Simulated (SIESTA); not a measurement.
The system is MgTe.

```
Te Mg
1.0
     4.52000    0.00000    0.00000
    -2.26000    3.91443    0.00000
     0.00000    0.00000    7.33000
Te Mg
2 2
Direct
  0.66667 0.33333 0.88500
  0.33333 0.66667 0.38500
  0.66667 0.33333 0.50000
  0.33333 0.66667 0.00000
```

Base run:

| Property | Result |
| --- | --- |
| Program | SIESTA 5.4.2 |
| Functional | PBEsol |
| Potentials or basis | PseudoDojo 0.4 standard (PBEsol files) |
| Basis | DZP (energy shift 0.003 Ry; two zetas on semicore shells) |
| Grid cutoff | 800 Ry |
| Energy shift | 0.003 Ry |
| k mesh | 7 × 7 × 4 |
| Occupations | fermi-dirac, width 0.05 eV |
| Spin | no spin polarisation |

Its results: band gap on the k mesh 2.45 eV, direct; pressure 1.7 GPa; largest force 0.272 eV/Å.

Task: The run is repeated on the same cell with these changes: functional from PBEsol to PBE; potentials or basis from PseudoDojo 0.4 standard (PBEsol files) to PseudoDojo 0.4 standard (PBE files). What comes out?

Result: Band gap on the k mesh 2.54 eV, direct; pressure 2.9 GPa; largest force 0.276 eV/Å.

Caveats: spin-orbit coupling is left out, which moves the levels of the heavy elements; the basis of atomic orbitals isn't converged, which shifts pressures, moduli and gaps.

Wall-clock times with 4 atoms in the input: PBE band structure, 37 s; PBEsol band structure, 38 s. They ran on one thread of Arm Neoverse V2. Launch command: `siesta MgTe.fdf > MgTe.out 2>&1`. The times give a sense of scale, and aren't a controlled comparison. The hosts were shared with other jobs.
